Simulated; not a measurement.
YRh, DFT, PBEsol, all-electron PAW with datasets made for the crystal, scalar-relativistic, run on 1 thread of Arm Neoverse V2 on a shared host.

The cell is COD entry 2310893, as deposited and not checked against the literature; nothing was relaxed. The listed cell was then made from it by scaling, straining or moving an atom.

Command: `dft run input.yaml --threads 1 --pin off --max-ram 3072MiB --backend cpu --events-out ev --progress --plain --runs-dir out`

```yaml
crystal:
  lattice:
    - [3.473820886, 0.0, 0.0]
    - [0.0, 3.473820886, 0.0]
    - [0.0, 0.0, 3.473820886]
  atoms:
    - { symbol: "Y", position: [0.5, 0.5, 0.5] }
    - { symbol: Rh, position: [0.0, 0.0, 0.0] }
kpoints:
  mp_grid: { grid: [11, 11, 11] }
scf:
  occupations: { method: fermi_dirac, width: 0.05 }
hamiltonian:
  xc: pbesol
  pseudopotentials: { kind: all_electron, datasets: crystal }
output:
  forces: true
  stress: true
  eigenvalues: true
  efg: { contact_densities: true }
```

**Question.** How large is the problem that the program sets up?

**Answer.** 56 irreducible k-points, 365 plane waves at Γ, 21 bands.

**Question.** About how long does it take, and how much memory does it use?

**Answer.** 7.8 s of wall time for 9 SCF iterations, with a peak of 0.45 GiB. Times on shared machines scatter by tens of per cent.

**Question.** And the same cell and mesh by PAW with the default files, asked for forces, stress, eigenvalues, efg, write_density, write_potential, elf, on the same hardware?

**Answer.** 4.1 s, peak memory 0.39 GiB.
